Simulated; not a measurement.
# LaN (P4/nmm): notebook

The runs below take LaN through single point, with PBEsol.

Everything below comes from runs of the program. Logs are shortened: lines on timing, memory, paths and dates and some standing lists are left out, and cuts for length are marked.

**1. Starting point**

It takes space group P4/nmm (No. 129, tetragonal). Conventional cell: a = 4.458 Å, b = 4.458 Å, c = 3.756 Å, α = 90.00°, β = 90.00°, γ = 90.00°. Around La (site symmetry 4mm) lie 4 N at 2.44 Å. N (site symmetry -4m2) has 4 La at 2.44 Å as nearest neighbours.

The cell comes from a database or a generator and needn't be the stable form of this composition.

**2. Single point, PBEsol, 17.55 Å³/atom (volume scaled by 0.94)**

The input, input.yaml:

```yaml
crystal:
  lattice:
    - [4.3674699719, 0.0, 0.0]
    - [0.0, 4.3674699719, 0.0]
    - [0.0, 0.0, 3.6794321992]
  atoms:
    - { symbol: La, position: [0.0, 0.5, 0.73851] }
    - { symbol: La, position: [0.5, 0.0, 0.26149] }
    - { symbol: "N", position: [0.0, 0.0, 0.0] }
    - { symbol: "N", position: [0.5, 0.5, 0.0] }
kpoints:
  mp_grid: { grid: [6, 6, 7] }
scf:
  occupations: { method: fermi_dirac, width: 0.05 }
hamiltonian:
  xc: pbesol
  pseudopotentials: { kind: all_electron, lapw: { basis_error: 0.001 } }
output:
  forces: true
  stress: true
  eigenvalues: true
```

Potentials or basis: all-electron LAPW, scalar-relativistic.

The run is started by

```
> dft run input.yaml --threads 4 --pin off --max-ram 12288MiB --backend cpu --events-out ev --progress --plain --runs-dir out
```

The program printed:

```text
Warning: RAYON_NUM_THREADS=4 ignored (pool sized by the plan → 4); use --threads N
LAPW: plane waves up to 8.353 Å⁻¹, error target 1.0e-3 eV per atom; small_component_spin mean_spin; N in spheres of 1.085 Å, 7 of its electrons in bands, Dirac shells []; La in spheres of 1.301 Å, 29 of its electrons in bands, Dirac shells [] (how accurate: hamiltonian.pseudopotentials.lapw.basis_error, Limitations)
Engine: dft, aarch64-unknown-linux-gnu
Pseudopotentials: kind: all_electron
Pseudopotential: La, LAPW, valence charge 29, lapw/all_electron/scalar/gaussian/La, Koelling and Harmon's equation, gaussian nucleus
Pseudopotential: N, LAPW, valence charge 7, lapw/all_electron/scalar/gaussian/N, Koelling and Harmon's equation, gaussian nucleus
Functional definition: PBEsol
  exchange = pbesol_x
  correlation = pbesol_c
Crystal: 4 atoms, lattice volume = 70.184 Å³
Basis set: ecut = 265.8051521713221 eV, 693 PW (Γ), exchange–correlation at level 2
Bands: 44, of which v1, the nominal top of the filled ones, is band 36 counted from 1 (35 counted from 0)
Symmetry: 16 space group operations
Space group: P4/nmm (ITA 129), of the structure as read, at distance tolerance 4.1e-5 Å
k-points: 40 of 252
Non-local potential: La, projectors of the file, none
Non-local potential: N, projectors of the file, none
Initial density: superposition of atomic densities (chi_scale 0.1, normalization cell, long waves kept (reshape's long-wave potential 0.00 eV rms))
Initial wavefunctions: plane waves of lowest kinetic energy (no species holds an atomic orbital)
Functional: x = pbesol(κ = 0.804, μ = 0.12345679012345678), c = pbesol(β = 0.046)
iter 1 solved again at ethr=1.91e-2 eV; its pass at ethr=1.00e-1 eV (dr2=1.38e1 eV) is discarded
SCF iter   1: F=—  HF=-465018.428868 eV  |F-HF|=—  |Δ(HF+E_count)|=         —  Δρ=1.04e-1  dr2=1.38e1  ethr=1.91e-2  ⟨swp⟩=2.0  Hψ=11686  notcnv=0
preconditioner: auto → Resta (q_TF=auto, 2.740 Å⁻¹)  ε∞=4.1  [insulator: Δε(μ)=4.131 eV  Ē_g=13.378 eV  σ=0.050 eV  W_gap=1.00  n_scr=26 (ndim 8)  ℏωp=23.5 eV  f_vac=0.000  D(μ)=0.00/eV (n_scr^D=0)  ε∞_Penn≈4.1]
iter 2 solved again at ethr=1.43e-3 eV; its pass at ethr=1.91e-2 eV (dr2=1.03e0 eV) is discarded
SCF iter   2: F=—  HF=-465014.534903 eV  |F-HF|=—  |Δ(HF+E_count)|=    3.89e0  Δρ=3.77e-2  dr2=1.03e0  ethr=1.43e-3  ⟨swp⟩=2.0  Hψ=9718  notcnv=0
SCF iter   3: F=—  HF=-465013.352046 eV  |F-HF|=—  |Δ(HF+E_count)|=    1.18e0  Δρ=2.63e-2  dr2=1.00e0  ethr=1.43e-3  ⟨swp⟩=3.7  Hψ=6465  notcnv=0
SCF iter   4: F=—  HF=-465013.200963 eV  |F-HF|=—  |Δ(HF+E_count)|=         —  Δρ=6.94e-3  dr2=4.20e-2  ethr=1.39e-3  ⟨swp⟩=3.2  Hψ=5996  notcnv=0
the basis was enlarged: its passes take 1.2 MiB over the memory plan, 4 of 4 planned eigensolver slots
SCF iter   5: F=—  HF=-465013.159025 eV  |F-HF|=—  |Δ(HF+E_count)|=   4.19e-2  Δρ=6.27e-3  dr2=4.63e-2  ethr=5.84e-5  ⟨swp⟩=3.0  Hψ=6165  notcnv=0
SCF iter   6: F=—  HF=-465013.143093 eV  |F-HF|=—  |Δ(HF+E_count)|=   1.59e-2  Δρ=1.01e-3  dr2=1.39e-3  ethr=5.84e-5  ⟨swp⟩=3.0  Hψ=6220  notcnv=0
SCF iter   7: F=—  HF=-465013.142888 eV  |F-HF|=—  |Δ(HF+E_count)|=   2.05e-4  Δρ=4.36e-4  dr2=2.33e-4  ethr=1.92e-6  ⟨swp⟩=2.0  Hψ=5560  notcnv=0
SCF iter   8: F=—  HF=-465013.142856 eV  |F-HF|=—  |Δ(HF+E_count)|=   3.20e-5  Δρ=9.65e-5  dr2=1.17e-5  ethr=3.24e-7  ⟨swp⟩=3.0  Hψ=5794  notcnv=0
SCF iter   9: F=—  HF=-465013.142856 eV  |F-HF|=—  |Δ(HF+E_count)|=   3.17e-7  Δρ=5.97e-5  dr2=5.42e-6  ethr=1.63e-8  ⟨swp⟩=2.0  Hψ=5560  notcnv=0
SCF iter  10: F=—  HF=-465013.142855 eV  |F-HF|=—  |Δ(HF+E_count)|=   1.55e-6  Δρ=8.92e-6  dr2=1.10e-7  ethr=7.52e-9  ⟨swp⟩=3.0  Hψ=5660  notcnv=0
SCF iter  11: F=-465013.142855 eV  HF=-465013.142855 eV  |F-HF|=2.56e-9  |Δ(HF+E_count)|=   2.97e-8  Δρ=1.80e-6  dr2=2.12e-9  ethr=1.53e-10  ⟨swp⟩=3.0  Hψ=5791  notcnv=0
SCF 1 converged in 11 iterations: F = -465013.142855 eV  dr2 = 2.12e-9
SCF converged after 11 iterations
Free energy (F): -465013.142855 eV
Harris-Foulkes:  -465013.142855 eV  (|F-HF|=2.56e-9)
Internal energy: -465013.142855 eV  (E = F + TS)
E sigma→0 (E₀):  -465013.142855 eV
Fermi energy:    16.571119 eV
--- Per-component energies (eV) ---
  E_band       = -5937.200541
  E_kinetic    = 496397.055669
  E_xc         = -11289.720436
  E_electrostatic = -950120.478087  (all electrons and nuclei)
  E_smearing   = -0.000000  (= −TS)
  E_closure    = 0.000000  (closes the sum)
  E_atoms      = -464980.169633  (free atoms, spherical and without spin; not in F)
  Σ components = -465013.142855   (vs F -465013.142855, Δ=0.00e0)
  Basis errors (estimates in eV, not in F): energy 5.4e-4 per atom: plane waves 4.9e-4 (2.8e-4 summed), levels above the bands 2.8e-27, relativity 9.5e-9, radial functions 4.8e-5, core shells 1.1e-9; eigenvalues (radial functions only) 3.0e-6; not estimated: angular momenta, meshes, grids; target (lapw.basis_error) 1.0e-3; muffin-tin radii N 1.085 Å, La 1.301 Å
--- Forces (eV/Å), atoms counted from 1 ---
  atom   1  La     0.00000000     0.00000000    -0.62699240
  atom   2  La     0.00000000     0.00000000     0.62699240
  atom   3  N      0.00000000     0.00000000     0.00000000
  atom   4  N      0.00000000     0.00000000     0.00000000
  max |Σ_I F_I| component: 0.00e0 eV/Å
--- Stress (GPa, compression-positive) ---
        3.515223       0.000000       0.000000
        0.000000       3.515223       0.000000
        0.000000       0.000000       1.986570
  P = ⅓ Tr σ = 3.0057 GPa (30.057 kbar)
--- Band table (eV; the first three rows and the last of 40) ---
  k-point 0: bands = ["-357.5749", "-357.5749", "-241.1287", "-241.1287", "-174.8736", "-174.8736", "-174.8031", "-174.8031", "-174.8031", "-174.8031", "-79.0351", "-79.0351", "-79.0089", "-79.0089", "-79.0087", "-79.0087", "-78.9770", "-78.9768", "-78.9496", "-78.9495", "-15.4121", "-14.8896", "0.1427", "0.1427", "0.3203", "1.5873", "1.5873", "1.7606", "3.2985", "4.4010", "12.5781", "14.4818", "14.5528", "14.5528", "15.4329", "15.4329", "17.3458", "17.6727", "18.3606", "19.2190", "19.2449", "19.2449", "19.3871", "19.4283"]
  k-point 1: bands = ["-357.5749", "-357.5749", "-241.1287", "-241.1287", "-174.8736", "-174.8736", "-174.8031", "-174.8031", "-174.8031", "-174.8031", "-79.0351", "-79.0350", "-79.0089", "-79.0089", "-79.0087", "-79.0087", "-78.9770", "-78.9768", "-78.9496", "-78.9495", "-15.3714", "-14.8984", "0.1456", "0.2257", "0.2257", "1.4701", "1.5356", "1.5356", "3.3407", "4.6007", "12.7417", "13.9982", "14.3022", "14.3022", "15.2803", "15.2803", "17.4770", "17.9023", "18.7792", "19.1938", "19.3254", "19.3254", "19.3277", "19.5357"]
  k-point 2: bands = ["-357.5749", "-357.5749", "-241.1287", "-241.1287", "-174.8736", "-174.8736", "-174.8031", "-174.8031", "-174.8031", "-174.8031", "-79.0350", "-79.0350", "-79.0088", "-79.0088", "-79.0087", "-79.0087", "-78.9770", "-78.9768", "-78.9496", "-78.9496", "-15.2642", "-14.9333", "-0.2097", "0.4554", "0.4554", "0.9111", "1.3756", "1.3756", "3.4392", "4.9625", "12.8757", "13.1682", "13.9145", "13.9145", "14.8113", "14.8113", "17.8393", "18.4603", "19.1424", "19.3457", "19.5474", "19.5474", "19.5841", "19.7409"]
  k-point 39: bands = ["-357.5749", "-357.5749", "-241.1287", "-241.1287", "-174.8736", "-174.8736", "-174.8031", "-174.8031", "-174.8031", "-174.8031", "-79.0350", "-79.0350", "-79.0088", "-79.0088", "-79.0088", "-79.0088", "-78.9769", "-78.9769", "-78.9496", "-78.9496", "-15.0232", "-15.0232", "-0.6325", "-0.6325", "0.3505", "0.3505", "0.7658", "0.7658", "6.2771", "6.2771", "14.0201", "14.0201", "14.3399", "14.3399", "14.5571", "14.5571", "18.6624", "18.6624", "18.7399", "18.7399", "19.4720", "19.4720", "19.4903", "19.4903"]
```

Wall time 10 s (4 threads of Arm Neoverse V1, shared host); peak memory 0.48 GiB.

Results:

| Property | Result |
| --- | --- |
| Free energy | -465013.1429 eV |
| Pressure | 3.0 GPa |
| Largest force | 0.627 eV/Å |
| Band gap on the k mesh | 1.61 eV, indirect (least direct gap 1.91 eV) |

Caveat: spin-orbit coupling is left out, which moves the levels of the heavy elements; an odd mesh through Γ misses points on the zone boundary, where band edges often lie.

**3. Single point, PBEsol, 17.92 Å³/atom (volume scaled by 0.96)**

Edit input.yaml of step 2 so:

```diff
@@ -2,5 +2,5 @@
   lattice:
-    - [4.3674699719, 0.0, 0.0]
-    - [0.0, 4.3674699719, 0.0]
-    - [0.0, 0.0, 3.6794321992]
+    - [4.3982278161, 0.0, 0.0]
+    - [0.0, 4.3982278161, 0.0]
+    - [0.0, 0.0, 3.7053445473]
   atoms:
```

Potentials or basis: all-electron LAPW, scalar-relativistic.

The run is started by

```
> dft run input.yaml --threads 4 --pin off --max-ram 12288MiB --backend cpu --events-out ev --progress --plain --runs-dir out
```

Wall time 10 s (4 threads of Arm Neoverse V1, shared host); peak memory 0.47 GiB.

It converged, with:

- Free energy: -465013.1584 eV
- Pressure: 0.4 GPa
- Largest force: 0.351 eV/Å
- Band gap on the k mesh: 1.62 eV, indirect (least direct gap 1.91 eV)

Caveat: spin-orbit coupling is left out, which moves the levels of the heavy elements; an odd mesh through Γ misses points on the zone boundary, where band edges often lie.

**4. Single point, PBEsol, 18.29 Å³/atom (volume scaled by 0.98)**

Edit input.yaml of step 3 so:

```diff
@@ -2,5 +2,5 @@
   lattice:
-    - [4.3982278161, 0.0, 0.0]
-    - [0.0, 4.3982278161, 0.0]
-    - [0.0, 0.0, 3.7053445473]
+    - [4.4285613803, 0.0, 0.0]
+    - [0.0, 4.4285613803, 0.0]
+    - [0.0, 0.0, 3.7308994552]
   atoms:
```

The run is started by

```
> dft run input.yaml --threads 4 --pin off --max-ram 12288MiB --backend cpu --events-out ev --progress --plain --runs-dir out
```

Run time: 11 s. Hardware: 4 threads of Arm Neoverse V1, shared host; peak memory 0.45 GiB.

The run converged. Its results:

- Free energy: -465013.1507 eV
- Pressure: -2.0 GPa
- Largest force: 0.095 eV/Å
- Band gap on the k mesh: 1.62 eV, indirect (least direct gap 1.90 eV)

Caveat: spin-orbit coupling is left out, which moves the levels of the heavy elements; an odd mesh through Γ misses points on the zone boundary, where band edges often lie.

**5. Single point, PBEsol, 18.67 Å³/atom**

Edit input.yaml of step 4 so:

```diff
@@ -2,5 +2,5 @@
   lattice:
-    - [4.4285613803, 0.0, 0.0]
-    - [0.0, 4.4285613803, 0.0]
-    - [0.0, 0.0, 3.7308994552]
+    - [4.458485, 0.0, 0.0]
+    - [0.0, 4.458485, 0.0]
+    - [0.0, 0.0, 3.756109]
   atoms:
```

The run is started by

```
> dft run input.yaml --threads 4 --pin off --max-ram 12288MiB --backend cpu --events-out ev --progress --plain --runs-dir out
```

It took 9.9 s on 4 threads of Arm Neoverse V1, shared host; peak memory 0.47 GiB.

It converged, with:

* Free energy: -465013.1220 eV
* Pressure: -4.1 GPa
* Largest force: 0.143 eV/Å
* Band gap on the k mesh: 1.63 eV, indirect (least direct gap 1.90 eV)

Caveat: spin-orbit coupling is left out, which moves the levels of the heavy elements; an odd mesh through Γ misses points on the zone boundary, where band edges often lie.

**6. Single point, PBEsol, 19.04 Å³/atom (volume scaled by 1.02)**

Edit input.yaml of step 5 so:

```diff
@@ -2,5 +2,5 @@
   lattice:
-    - [4.458485, 0.0, 0.0]
-    - [0.0, 4.458485, 0.0]
-    - [0.0, 0.0, 3.756109]
+    - [4.4880122512, 0.0, 0.0]
+    - [0.0, 4.4880122512, 0.0]
+    - [0.0, 0.0, 3.780984619]
   atoms:
```

Potentials or basis: all-electron LAPW, scalar-relativistic.

The run is started by

```
> dft run input.yaml --threads 4 --pin off --max-ram 12288MiB --backend cpu --events-out ev --progress --plain --runs-dir out
```

Run time: 11 s. Hardware: 4 threads of Arm Neoverse V1, shared host; peak memory 0.47 GiB.

The run converged. Its results:

* Free energy: -465013.0746 eV
* Pressure: -6.0 GPa
* Largest force: 0.363 eV/Å
* Band gap on the k mesh: 1.60 eV, indirect (least direct gap 1.86 eV)

Caveat: spin-orbit coupling is left out, which moves the levels of the heavy elements; an odd mesh through Γ misses points on the zone boundary, where band edges often lie.

**7. Single point, PBEsol, 19.41 Å³/atom (volume scaled by 1.04)**

Edit input.yaml of step 6 so:

```diff
@@ -2,5 +2,5 @@
   lattice:
-    - [4.4880122512, 0.0, 0.0]
-    - [0.0, 4.4880122512, 0.0]
-    - [0.0, 0.0, 3.780984619]
+    - [4.5171560045, 0.0, 0.0]
+    - [0.0, 4.5171560045, 0.0]
+    - [0.0, 0.0, 3.8055371551]
   atoms:
```

The run is started by

```
> dft run input.yaml --threads 4 --pin off --max-ram 12288MiB --backend cpu --events-out ev --progress --plain --runs-dir out
```

It took 10 s on 4 threads of Arm Neoverse V1, shared host; peak memory 0.47 GiB.

The run converged. Its results:

| Quantity | Value |
| --- | --- |
| Free energy | -465013.0102 eV |
| Pressure | -7.8 GPa |
| Largest force | 0.567 eV/Å |
| Band gap on the k mesh | 1.52 eV, indirect (least direct gap 1.77 eV) |

Caveat: spin-orbit coupling is left out, which moves the levels of the heavy elements; an odd mesh through Γ misses points on the zone boundary, where band edges often lie.

**8. Single point, PBEsol, 19.79 Å³/atom (volume scaled by 1.06)**

Edit input.yaml of step 7 so:

```diff
@@ -2,5 +2,5 @@
   lattice:
-    - [4.5171560045, 0.0, 0.0]
-    - [0.0, 4.5171560045, 0.0]
-    - [0.0, 0.0, 3.8055371551]
+    - [4.5459284746, 0.0, 0.0]
+    - [0.0, 4.5459284746, 0.0]
+    - [0.0, 0.0, 3.8297768988]
   atoms:
```

The run is started by

```
> dft run input.yaml --threads 4 --pin off --max-ram 12288MiB --backend cpu --events-out ev --progress --plain --runs-dir out
```

It took 9.9 s on 4 threads of Arm Neoverse V1, shared host; peak memory 0.48 GiB.

Results (log left out):

| Quantity | Value |
| --- | --- |
| Free energy | -465012.9305 eV |
| Pressure | -9.3 GPa |
| Largest force | 0.756 eV/Å |
| Band gap on the k mesh | 1.44 eV, indirect (least direct gap 1.69 eV) |

Caveat: spin-orbit coupling is left out, which moves the levels of the heavy elements; an odd mesh through Γ misses points on the zone boundary, where band edges often lie.

**9. For comparison**

An earlier run on the cell as given: functional PBEsol; potentials or basis all-electron LAPW, scalar-relativistic; cutoff 253 eV (chosen from the basis error); basis error allowed 0.001 eV/atom; k mesh 6 × 6 × 7; occupations fermi-dirac, width 0.05 eV; no spin polarisation.

- Pressure: -4.1 GPa
- Largest force: 0.143 eV/Å
- Band gap on the k mesh: 1.63 eV, indirect (least direct gap 1.90 eV)
- Loewdin charges: La +0.59; N -0.55 e
